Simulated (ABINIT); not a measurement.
# ErSe (Fm-3m) in ABINIT: single point with PBE

Aim: the single point of ErSe with PBE.

Everything below comes from runs of ABINIT 10.8.3 (patched build). Logs are shortened: lines on timing, memory, paths and dates and some standing lists are left out, and cuts for length are marked. The log counts tension as positive stress, the text compression.

## 1. Starting point

The structure is cubic, space group Fm-3m (No. 225). The conventional cell has a = 5.675 Å, b = 5.675 Å, c = 5.675 Å, α = 90.00°, β = 90.00°, γ = 90.00°. Er (site symmetry m-3m) is surrounded by 6 Se at 2.84 Å. Around Se (site symmetry m-3m) lie 6 Er at 2.84 Å.

The cell comes from a database or a generator and needn't be the stable form of this composition.

## 2. Single point, PBE, collinear spin, ferromagnetic start

The input, run.abi:

```
pp_dirpath "./"
pseudos "Er.GGA_PBE-JTH.xml, Se.GGA_PBE-JTH.xml"

acell 7.5829480198 7.5829480198 7.5829480198
rprim
     0.0000000000     0.7071067812     0.7071067812
     0.7071067812     0.0000000000     0.7071067812
     0.7071067812     0.7071067812     0.0000000000
ntypat 2
znucl 68 34
natom 2
typat 1 2
xred
     0.0000000000     0.0000000000     0.0000000000
     0.5000000000     0.5000000000     0.5000000000

ecut 20.0
pawecutdg 40.0

kptopt 1
ngkpt 8 8 8
nshiftk 1
shiftk 0.0 0.0 0.0

ixc 11

nband 22
occopt 3
tsmear 0.05 eV

nsppol 2
spinat
     0.0000000000     0.0000000000     7.0000000000
     0.0000000000     0.0000000000     0.0000000000

nstep 100
tolvrs 1.0e-9

iomode 3
prtwf 0
prteig 0
prtebands 0
enunit 2
prtden 1
prtvha 1
prtvclmb 1
prtpot 1
```

Potentials or basis: JTH PAW PBE v2.0.

On the command line:

```bash
$ abinit run.abi > log 2>&1
```

run.abo:

```text
.Version 10.8.3 of ABINIT
 Symmetries : space group Fm -3 m (#225); Bravais cF (face-center cubic)
================================================================================
 Values of the parameters that define the memory need of the present run
     intxc =       0    ionmov =       0      iscf =      17    lmnmax =      32
     lnmax =       8     mgfft =      32  mpssoang =       4    mqgrid =    3001
     natom =       2  nloc_mem =       2    nspden =       2   nspinor =       1
    nsppol =       2      nsym =      48    n1xccc =       1    ntypat =       2
    occopt =       3   xclevel =       2
       mpw =        1331          nfft =       32768          nkpt =          29
 PAW method is used; the additional fine FFT grid is defined by:
   mgfftf=        45    nfftf =     91125
================================================================================
================================================================================

--------------------------------------------------------------------------------
------------- Echo of variables that govern the present computation ------------
--------------------------------------------------------------------------------
 -outvars: echo values of preprocessed input variables --------
            acell      7.5829480198E+00  7.5829480198E+00  7.5829480198E+00 Bohr
              amu      1.67260000E+02  7.89600000E+01
             ecut      2.00000000E+01 Hartree
           enunit           2
              ixc          11
         kptrlatt        8    0    0      0    8    0      0    0    8
          kptrlen      6.06635842E+01
            natom           2
            nband          22
            ngfft          32      32      32
          ngfftdg          45      45      45
             nkpt          29
           nspden           2
           nsppol           2
            nstep         100
             nsym          48
           ntypat           2
           occopt           3
        pawecutdg      4.00000000E+01 Hartree
         pawxcdev           0
        prtebands           0
           prteig           0
           prtpot           1
         prtvclmb           1
           prtvha           1
            prtwf           0
            rprim      0.0000000000E+00  7.0710678120E-01  7.0710678120E-01
                       7.0710678120E-01  0.0000000000E+00  7.0710678120E-01
                       7.0710678120E-01  7.0710678120E-01  0.0000000000E+00
          spgroup         225
           spinat      0.0000000000E+00  0.0000000000E+00  7.0000000000E+00
                       0.0000000000E+00  0.0000000000E+00  0.0000000000E+00
           tolvrs      1.00000000E-09
           tsmear      1.83746611E-03 Hartree
            typat      1  2
           useylm           1
           xangst      0.0000000000E+00  0.0000000000E+00  0.0000000000E+00
                       2.8374238429E+00  2.8374238429E+00  2.8374238429E+00
            xcart      0.0000000000E+00  0.0000000000E+00  0.0000000000E+00
                       5.3619539663E+00  5.3619539663E+00  5.3619539663E+00
             xred      0.0000000000E+00  0.0000000000E+00  0.0000000000E+00
                       5.0000000000E-01  5.0000000000E-01  5.0000000000E-01
            znucl       68.00000   34.00000

================================================================================

 chkinp: Checking input parameters for consistency.

================================================================================
== DATASET  1 ==================================================================

--- !DatasetInfo
iteration_state: {dtset: 1, }
dimensions: {natom: 2, nkpt: 29, mband: 22, nsppol: 2, nspinor: 1, nspden: 2, mpw: 1331, }
cutoff_energies: {ecut:  20.0, pawecutdg:  40.0, }
electrons: {nelect:   2.80000000E+01, charge:   0.00000000E+00, occopt:   3.00000000E+00, tsmear:   1.83746611E-03, }
meta: {optdriver: 0, ionmov: 0, optcell: 0, iscf: 17, paral_kgb: 0, }
...

 Exchange-correlation functional for the present dataset will be:
  GGA: Perdew-Burke-Ernzerhof functional - ixc=11
  J.P.Perdew, K.Burke, M.Ernzerhof, PRL 77, 3865 (1996)

 Real(R)+Recip(G) space primitive vectors, cartesian coordinates (Bohr,Bohr^-1):
 R(1)=  0.0000000  5.3619540  5.3619540  G(1)= -0.0932496  0.0932496  0.0932496
 R(2)=  5.3619540  0.0000000  5.3619540  G(2)=  0.0932496 -0.0932496  0.0932496
 R(3)=  5.3619540  5.3619540  0.0000000  G(3)=  0.0932496  0.0932496 -0.0932496
 Unit cell volume ucvol=  3.0831825E+02 bohr^3
 Angles (23,13,12)=  6.00000000E+01  6.00000000E+01  6.00000000E+01 degrees

 Coarse grid specifications (used for wave-functions):

 getcut: wavevector=  0.0000  0.0000  0.0000  ngfft=  32  32  32
         ecut(hartree)=     20.000   => boxcut(ratio)=   2.09620

 Fine grid specifications (used for densities):

 getcut: wavevector=  0.0000  0.0000  0.0000  ngfft=  45  45  45
         ecut(hartree)=     40.000   => boxcut(ratio)=   2.03807

--- Pseudopotential description ------------------------------------------------
- pspini: atom type   1  psp file is ./Er.GGA_PBE-JTH.xml
 Pseudopotential format is: paw10
[... 87 lines left out ...]
iteration_state: {dtset: 1, }
comment   : Summary of ground state results
lattice_vectors:
- [  0.0000000,   5.3619540,   5.3619540, ]
- [  5.3619540,   0.0000000,   5.3619540, ]
- [  5.3619540,   5.3619540,   0.0000000, ]
lattice_lengths: [   7.58295,    7.58295,    7.58295, ]
lattice_angles: [ 60.000,  60.000,  60.000, ] # degrees, (23, 13, 12)
lattice_volume:   3.0831825E+02
convergence: {deltae: -4.235E-12, res2:  3.756E-11, residm:  3.460E-05, diffor: null, }
etotal    :  -2.04441822E+02
entropy   :   0.00000000E+00
fermie    :   1.41467501E-01
cartesian_stress_tensor: # hartree/bohr^3
- [ -2.27676483E-04,   0.00000000E+00,   0.00000000E+00, ]
- [  0.00000000E+00,  -2.27676483E-04,   0.00000000E+00, ]
- [  0.00000000E+00,   0.00000000E+00,  -2.27676483E-04, ]
pressure_GPa:   6.6985E+00
xred      :
- [  0.0000E+00,   0.0000E+00,   0.0000E+00, Er]
- [  5.0000E-01,   5.0000E-01,   5.0000E-01, Se]
cartesian_forces: # hartree/bohr
- [ -0.00000000E+00,  -0.00000000E+00,  -0.00000000E+00, ]
- [ -0.00000000E+00,  -0.00000000E+00,  -0.00000000E+00, ]
force_length_stats: {min:   0.00000000E+00, max:   0.00000000E+00, mean:   0.00000000E+00, }
...

 Integrated electronic and magnetization densities in atomic spheres:
 ------------------------------------------------------------------------------------------------------------
 Radius=ratsph(iatom), smearing ratsm=  0.0000. Diff(up-dn)=approximate z local magnetic moment.
    Atom    Radius    up_density   dn_density  Total(up+dn)  Diff(up-dn)
    1 Er   2.51982    11.089537     8.766736     19.856273     2.322801
    2 Se   2.21132     2.048588     2.045832      4.094421     0.002756
 ------------------------------------------------------------------------------------------------------------
  Sum:                13.138125    10.812569     23.950694     2.325557
 Total magnetization (from the atomic spheres):                2.325557
 Total magnetization (exact up - dn):                          2.239038

================================================================================

 ----iterations are completed or convergence reached----

 Mean square residual over all n,k,spin=   36.332E-09; max=  34.598E-06
 reduced coordinates (array xred) for    2 atoms
       0.000000000000      0.000000000000      0.000000000000
       0.500000000000      0.500000000000      0.500000000000
 rms dE/dt=  0.0000E+00; max dE/dt=  0.0000E+00; dE/dt below (all hartree)
    1       0.000000000000      0.000000000000      0.000000000000
    2       0.000000000000      0.000000000000      0.000000000000

 cartesian coordinates (angstrom) at end:
    1      0.00000000000000     0.00000000000000     0.00000000000000
    2      2.83742384294546     2.83742384294546     2.83742384294546

 cartesian forces (hartree/bohr) at end:
[... 6 lines left out ...]
    2     -0.00000000000000    -0.00000000000000    -0.00000000000000
 frms,max,avg= 0.0000000E+00 0.0000000E+00   0.000E+00  0.000E+00  0.000E+00 e/A
 length scales=  7.582948019800  7.582948019800  7.582948019800 bohr
              =  4.012723280818  4.012723280818  4.012723280818 angstroms
 Fermi (or HOMO) energy (hartree) =   0.14147   Average Vxc (hartree)=  -0.38518
 Magnetization (Bohr magneton)=  2.23903921E+00
 Total spin up =  1.51195196E+01   Total spin down =  1.28804804E+01
 Eigenvalues (hartree) for nkpt=  29  k points, SPIN UP:
 kpt#   1, nband= 22, wtk=  0.00195, kpt=  0.0000  0.0000  0.0000 (reduced coord)
  -1.67894   -0.72768   -0.72768   -0.72768   -0.40121    0.03356    0.03356    0.03356
   0.07033    0.07431    0.07431    0.07431    0.10223    0.10223    0.10223    0.17725
   0.17725    0.17725    0.19154    0.21255    0.21255    0.42291
      occupation numbers for kpt#   1
   1.00000    1.00000    1.00000    1.00000    1.00000    1.00000    1.00000    1.00000
   1.00000    1.00000    1.00000    1.00000    1.00000    1.00000    1.00000    0.00000
   0.00000    0.00000    0.00000    0.00000    0.00000    0.00000
 prteigrs : prtvol=0 or 1, do not print more k-points.

 Eigenvalues (hartree) for nkpt=  29  k points, SPIN DOWN:
 kpt#   1, nband= 22, wtk=  0.00195, kpt=  0.0000  0.0000  0.0000 (reduced coord)
  -1.64284   -0.70290   -0.70290   -0.70290   -0.40127    0.04638    0.04638    0.04638
   0.13504    0.14222    0.14222    0.14222    0.15617    0.15617    0.15617    0.17897
   0.17897    0.17897    0.18924    0.21730    0.21730    0.41811
      occupation numbers for kpt#   1
   1.00000    1.00000    1.00000    1.00000    1.00000    1.00000    1.00000    1.00000
   0.97063    0.39865    0.39865    0.39865    0.00033    0.00033    0.00033    0.00000
   0.00000    0.00000    0.00000    0.00000    0.00000    0.00000
 prteigrs : prtvol=0 or 1, do not print more k-points.

 Fermi (or HOMO) energy (eV) =   3.84953   Average Vxc (eV)= -10.48138
 Eigenvalues (   eV  ) for nkpt=  29  k points, SPIN UP:
 kpt#   1, nband= 22, wtk=  0.00195, kpt=  0.0000  0.0000  0.0000 (reduced coord)
 -45.68616  -19.80121  -19.80121  -19.80121  -10.91739    0.91323    0.91323    0.91323
   1.91376    2.02194    2.02194    2.02194    2.78193    2.78193    2.78193    4.82334
   4.82334    4.82334    5.21199    5.78371    5.78371   11.50799
 prteigrs : prtvol=0 or 1, do not print more k-points.

 Eigenvalues (   eV  ) for nkpt=  29  k points, SPIN DOWN:
 kpt#   1, nband= 22, wtk=  0.00195, kpt=  0.0000  0.0000  0.0000 (reduced coord)
 -44.70399  -19.12690  -19.12690  -19.12690  -10.91916    1.26193    1.26193    1.26193
   3.67463    3.87008    3.87008    3.87008    4.24962    4.24962    4.24962    4.86989
   4.86989    4.86989    5.14951    5.91298    5.91298   11.37724
 prteigrs : prtvol=0 or 1, do not print more k-points.

--- !EnergyTerms
iteration_state     : {dtset: 1, }
comment             : Components of total free energy in Hartree
kinetic             :  1.44787042518940E+01
hartree             :  5.38994525621265E+01
xc                  : -1.13640152732400E+01
Ewald energy        : -1.24572953112684E+02
psp_core            :  1.09267351852841E+01
local_psp           : -1.16961884157848E+02
PAW spherical_terms : -3.08419960780518E+01
internal            : -2.04435956622519E+02
'-kT*entropy'       : -5.86653162841116E-03
total_energy        : -2.04441823154147E+02
total_energy_eV     : -5.56314541468004E+03
...

--- !EnergyTermsDC
iteration_state     : {dtset: 1, }
comment             : '"Double-counting" decomposition of free energy'
band_energy         : -7.28441681331812E+00
Ewald energy        : -1.24572953112684E+02
psp_core            :  1.09267351852841E+01
xc_dc               : -5.50963569848657E+01
PAW spherical_terms : -2.84089641241266E+01
internal            : -2.04435955849710E+02
'-kT*entropy'       : -5.86653162841116E-03
total_energy_dc     : -2.04441822381339E+02
total_energy_dc_eV  : -5.56314539365085E+03
...

--- !EnergyTermsWithPAWCore
iteration_state     : {dtset: 1, }
comment             : 'Components of total free energy, including PAW core contributions'
Total energy        : -1.55167008842704E+04
Total energy DC     : -1.55167008834976E+04
Total energy (eV)   : -4.22230941025238E+05
Total energy DC (eV): -4.22230941004209E+05
...

 Cartesian components of stress tensor (hartree/bohr^3)
  sigma(1 1)= -2.27676483E-04  sigma(3 2)=  0.00000000E+00
  sigma(2 2)= -2.27676483E-04  sigma(3 1)=  0.00000000E+00
  sigma(3 3)= -2.27676483E-04  sigma(2 1)=  0.00000000E+00

-Cartesian components of stress tensor (GPa)         [Pressure=  6.6985E+00 GPa]
- sigma(1 1)= -6.69847339E+00  sigma(3 2)=  0.00000000E+00
- sigma(2 2)= -6.69847339E+00  sigma(3 1)=  0.00000000E+00
- sigma(3 3)= -6.69847339E+00  sigma(2 1)=  0.00000000E+00

== END DATASET(S) ==============================================================
================================================================================

 -outvars: echo values of variables after computation  --------
            acell      7.5829480198E+00  7.5829480198E+00  7.5829480198E+00 Bohr
           etotal     -2.0444182238E+02
            fcart     -0.0000000000E+00 -0.0000000000E+00 -0.0000000000E+00
                      -0.0000000000E+00 -0.0000000000E+00 -0.0000000000E+00
            rprim      0.0000000000E+00  7.0710678120E-01  7.0710678120E-01
                       7.0710678120E-01  0.0000000000E+00  7.0710678120E-01
                       7.0710678120E-01  7.0710678120E-01  0.0000000000E+00
           strten     -2.2767648300E-04 -2.2767648300E-04 -2.2767648300E-04
                       0.0000000000E+00  0.0000000000E+00  0.0000000000E+00
           xangst      0.0000000000E+00  0.0000000000E+00  0.0000000000E+00
                       2.8374238429E+00  2.8374238429E+00  2.8374238429E+00
             xred      0.0000000000E+00  0.0000000000E+00  0.0000000000E+00
                       5.0000000000E-01  5.0000000000E-01  5.0000000000E-01
 Calculation completed.
```

It took 2.3 min on 1 thread of Intel Xeon 6975P-C (Granite Rapids), shared host; peak memory 0.2 GiB.

What came out:

```
Free energy                                           : -5563.1454 eV
Pressure                                              : 6.7 GPa
Band gap on the k mesh                                : none (metal or under the smearing width)
Net moment                                            : 2.24 μB per cell
Site moments                                          : Er +2.32; Se +0.00 μB
Valence electrons inside the program's atomic spheres : Er 19.86; Se 4.09
```

Caveat: the magnetic or orbital state may not be the lowest; spin-orbit coupling is left out, which moves the levels of the heavy elements; the moment fell far below its start of 7 μB, so a state of higher moment may lie lower in energy; without U or exact exchange the f levels are misplaced, which can close gaps and shift moments and volumes. The state reached can hang on the start; a lower one may exist.

## 3. The reference run

An earlier run on the cell as given: functional PBE; potentials or basis JTH PAW PBE v2.0; cutoff 544 eV; k mesh 8 × 8 × 8; occupations fermi-dirac, width 0.05 eV; collinear spin, ferromagnetic start; starting moments [3.0, 0.0] μB.

* Pressure: 6.9 GPa
* Band gap on the k mesh: none (metal or under the smearing width)
* Net moment: 2.29 μB per cell
* Site moments: Er +2.36; Se -0.00 μB
* Valence electrons inside the program's atomic spheres: Er 19.85; Se 4.10
